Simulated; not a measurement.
**Settings and field gradients in TlCdBr3**

Cell: an entry of the Crystallography Open Database (COD), taken as it stands.

```cif
data_TlCdBr3
_symmetry_space_group_name_H-M 'Pnma'
_symmetry_Int_Tables_number 62
_cell_length_a 9.3790
_cell_length_b 4.1300
_cell_length_c 15.4190
_cell_angle_alpha 90.000
_cell_angle_beta 90.000
_cell_angle_gamma 90.000
loop_
_atom_site_label
_atom_site_type_symbol
_atom_site_symmetry_multiplicity
_atom_site_Wyckoff_symbol
_atom_site_fract_x
_atom_site_fract_y
_atom_site_fract_z
Tl Tl 4 c 0.4332 0.2500 0.8240
Cd Cd 4 c 0.1681 0.2500 0.0563
Br9 Br 4 c 0.2891 0.2500 0.2114
Br13 Br 4 c 0.1643 0.2500 0.4946
Br17 Br 4 c 0.0231 0.2500 0.8942
```

One atom of each set is listed.

Reference run. The numbers come from a DFT calculation (PBE, plane waves and PAW, scalar-relativistic, 420 eV cutoff, Γ-centred 3×7×2 k-points, Fermi–Dirac smearing 0.02 eV).

It gives V_zz (10²¹ V/m²) Br13 -15.90 (η 0.56), Tl -2.93 (η 0.02), Cd 2.88 (η 0.96), among others. Each of these runs changes the input as listed (caps on SCF iterations aside):

A. crystal.symmetry: not typed → {detect: false}; scf.initial_density.chi_scale: not typed → 0.1; scf.n_extra_bands: not typed → 32
B. hamiltonian.xc: pbe → r2scan; accuracy: not typed → medium; basis.ecutrho_ratio: not typed → 4

Q: How does each run end, and how far do the gradients move?

A: 

```json
{"run": "A", "Br13 V_zz (η)": "-15.90 (0.56)", "Tl V_zz (η)": "-2.93 (0.02)", "Cd V_zz (η)": "2.88 (0.96)", "largest change of a gradient tensor, all atoms": "0.00", "note": "converged"}
{"run": "B", "Br13 V_zz (η)": "-14.86 (0.58)", "Tl V_zz (η)": "-2.86 (0.02)", "Cd V_zz (η)": "-3.07 (0.98)", "largest change of a gradient tensor, all atoms": "1.07", "note": "converged; another functional; cutoff taken 500 eV; on Cd the largest value lies along another axis"}
```

Run B moves them most, on Br13 (V_zz from -15.90 to -14.86); against its own size the tensor moves most on Cd among sites above 0.3 (by 0.25, V_zz from 2.88 to -3.07).

Run B changes hamiltonian.xc, accuracy, basis.ecutrho_ratio together, so the table can't tell their shares apart.

On the reference run: The largest force is 0.3 eV/Å, so the atoms aren't at the calculated equilibrium and relaxing them would move these values. Spin–orbit coupling is left out, which by the program's warning shifts gradients at and beside heavy atoms such as Tl by some per cent, and by up to a factor of two.

Cost: 3 timed runs behind this (inputs of 20 atoms) needed 60 s to 2.9 min of wall time each, on one thread of Intel Xeon 6975P-C (Granite Rapids). Launch command: `dft run input.yaml --threads 1 --pin off --max-ram 3072MiB --backend cpu --events-out ev --progress --plain --runs-dir out`. The hosts were shared, and the program was a development build.
